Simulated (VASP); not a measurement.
Set up this calculation in VASP 6.6.1, as the native input.

| Item | Value |
| --- | --- |
| Task | single point |
| Functional | PBE |
| Potentials or basis | VASP PAW PBE potentials, release 64 (Ti_pv, S) |
| Cutoff | 520 eV |
| k mesh | 9 × 9 × 5 |
| Occupations | gaussian, width 0.05 eV |
| Spin | no spin polarisation |
| Further INCAR settings | ALGO = Normal; EDIFF = 1e-06 |

The structure of TiS2 lies in POSCAR:

```
TiS2
1.0
    3.4120000000      0.0000000000      0.0000000000
   -1.7060000000      2.9548786777      0.0000000000
    0.0000000000      0.0000000000      5.6950000000
Ti S
1 2
Direct
    0.0000000000      0.0000000000      0.0000000000
    0.6666666667      0.3333333333      0.7500000000
    0.3333333333      0.6666666667      0.2500000000
```

One way to write it, as run:

INCAR

```
PREC = Accurate
ENCUT = 520
EDIFF = 1E-6
ISMEAR = 0
SIGMA = 0.05
LREAL = False
LASPH = True
NELM = 60
ALGO = Normal
ISIF = 2
LWAVE = False
LCHARG = True
GGA = PE
LELF = True
LVHAR = True
```

KPOINTS

```
Automatic mesh
0
Gamma
  9 9 5
```

Potentials or basis: VASP PAW PBE potentials, release 64 (Ti_pv, S).

Command:

```sh
$ cat potpaw_PBE.64/Ti_pv/POTCAR potpaw_PBE.64/S/POTCAR > POTCAR
$ mpirun -np 1 vasp_std > vasp.out
```

It gave:

* Pressure: 0.3 GPa
* Largest force: 0.113 eV/Å
* Band gap on the k mesh: none (metal or under the smearing width)

Run time: 24 s on 1 thread of Intel(R) Xeon(R) Platinum 8559C (Emerald Rapids), on a shared host, peak memory 0.19 GiB.
